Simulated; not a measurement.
## CrAgS2 at several levels of theory

One geometry, relaxed with PBE, and single points on it; plane waves with PAW potentials, scalar-relativistic unless the row names spin-orbit coupling. Collinear spin, ending at 3.0 μB a primitive cell. Meshes are on the primitive cell of 4 atoms. Gaps are the least over mesh and band path; pressure is positive in compression. Smearing is Gaussian, 0.02 eV.

```
CELL_PARAMETERS angstrom
1.77160 1.02283 6.78857
-1.77160 1.02283 6.78857
0.00000 -2.04567 6.78857
ATOMIC_POSITIONS crystal
Cr 0.00078 0.00078 0.00078
Ag 0.15418 0.15418 0.15418
S 0.27338 0.27338 0.27338
S 0.73306 0.73306 0.73306
```

```
level cutoff (eV) k mesh gap (eV) pressure (GPa) largest moment (μB) rough cost with bands (core-min)
  PBE          420  12×12×12      0.81             0.0                 2.67                                 4
```

Question: What does LDA give on the same cell?

Answer:
```csv
level,cutoff (eV),k mesh,gap (eV),pressure (GPa),largest moment (μB),rough cost with bands (core-min)
LDA,420,12×12×12,0.50,-7.9,2.65,6
```

The cell holds one magnetic atom, so it can only be ferromagnetic; an antiferromagnetic order may lie lower.

Hardware for the timed runs behind this: one thread of Intel Xeon Platinum 8259CL (Skylake/Cascade Lake). The hosts were shared, and the program was a development build.
